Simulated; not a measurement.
Runs of the program on InRh. The structure is cubic, space group Pm-3m (No. 221). The conventional cell has a = 3.196 Å, b = 3.196 Å, c = 3.196 Å, α = 90.00°, β = 90.00°, γ = 90.00°. In (site symmetry m-3m) has 8 Rh at 2.77 Å as nearest neighbours. Rh (site symmetry m-3m) has 8 In at 2.77 Å as nearest neighbours.

| task | level | cutoff (eV) | pressure (GPa) | V0 of scaled cells (Å³/atom) | B0 (GPa) |
| --- | --- | --- | --- | --- | --- |
| band structure | LDA | 263 | -5.8 | - | - |
| equation of state | r2SCAN | - | - | 16.45 | 170 |
| equation of state | PBEsol | - | - | 16.21 | (a) |
| band structure | PBEsol | 263 | (c) | - | - |
| equation of state | LDA | - | - | 15.79 | (b) |

Alike in all rows: potentials or basis all-electron LAPW, scalar-relativistic; no spin polarisation; cell as given; k mesh 8 × 8 × 8; smearing fermi-dirac 0.05 eV; basis error allowed 0.001 eV/atom.

**Question.** Estimate the missing entries.

**Answer.** (a) 174; (b) 190; (c) -1.1.

Runs at the PBE level aren't shown here.

Timing: 5 timed runs behind this (inputs of 2 atoms) took 14 s to 2.1 min of wall time each (median 88 s), on one thread of Intel Xeon at 2.7 GHz. Among them: LDA band structure, 14 s; r2SCAN equation of state, 2.1 min. This isn't a like-for-like benchmark. The hosts were shared, and the program was a development build.
